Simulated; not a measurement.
KZnF3: the effect of functional

Crystal: KZnF3.

```
Zn K F
1.0
     4.05000    0.00000    0.00000
     0.00000    4.05000    0.00000
     0.00000    0.00000    4.05000
Zn K F
1 1 3
Cartesian
  2.0250 2.0250 2.0250
  0.0000 0.0000 0.0000
  2.0250 0.0000 2.0250
  0.0000 2.0250 2.0250
  2.0250 2.0250 0.0000
```

Alike in all runs:

| Item | Value |
| --- | --- |
| Program | unnamed code |
| Task | band structure |
| Potentials or basis | all-electron LAPW, scalar-relativistic |
| Cutoff | 384 eV (chosen from the basis error) |
| Basis error allowed | 0.002 eV/atom |
| k mesh | 7 × 7 × 7 |
| Occupations | fermi-dirac, width 0.05 eV |
| Spin | no spin polarisation |

**Question.** One run gave: gap on the mesh 4.78 eV; pressure -0.3 GPa. Which functional did it use?
A. r2SCAN
B. PBEsol
C. LDA

**Answer.** A.

```tsv
functional	gap on the mesh (eV)	pressure (GPa)
PBEsol	3.84	0.1
LDA	3.75	-4.8
r2SCAN	4.78	-0.3
```

Caveats: the mesh misses the band edges, which the band path finds closer together.

Runs at the PBE level aren't shown here.

Wall time of the runs with 5 atoms in the input: LDA band structure, 5.5 s; PBEsol band structure, 5.7 s; r2SCAN band structure, 6.6 s. They ran on 4 threads of Intel Xeon 6975P-C (Granite Rapids). Each time covers all that its run computed. The hosts were shared, and the program was a development build.
